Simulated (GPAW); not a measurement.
The system is HfPbO3.

```
Pb Hf O
1.0
     4.15548    0.00000    0.00000
     0.00000    4.15548    0.00000
     0.00000    0.00000    4.15548
Pb Hf O
1 1 3
Direct
  0.00000 0.00000 0.00000
  0.50000 0.50000 0.50000
  0.50000 0.50000 0.00000
  0.50000 0.00000 0.50000
  0.00000 0.50000 0.50000
```

The cell comes from a database or a generator and needn't be the stable form of this composition.

Base run:

```yaml
Program: GPAW 26.7.0
Functional: PBEsol
Potentials_or_basis: PAW data sets generated in the run's folder for this functional
Cutoff: 800 eV
Basis: pw
k_mesh: 5 × 5 × 5
Occupations: fermi-dirac, width 0.05 eV
Spin: no spin polarisation
```

Its results: pressure -4.0 GPa.

The run is repeated on the same cell with these changes: functional from PBEsol to LDA; potentials or basis from PAW data sets generated in the run's folder for this functional to the program's PAW data sets (release 1.2.1) made for this functional. What comes out?

Pressure -9.1 GPa.

Not every run made on this cell is shown here.

Wall-clock times with 5 atoms in the input: LDA band structure, 3.4 min; PBEsol band structure, 3.6 min. They ran on one thread of Arm Neoverse V1. The times give a sense of scale, and aren't a controlled comparison. The hosts were shared with other jobs, which can slow a run.
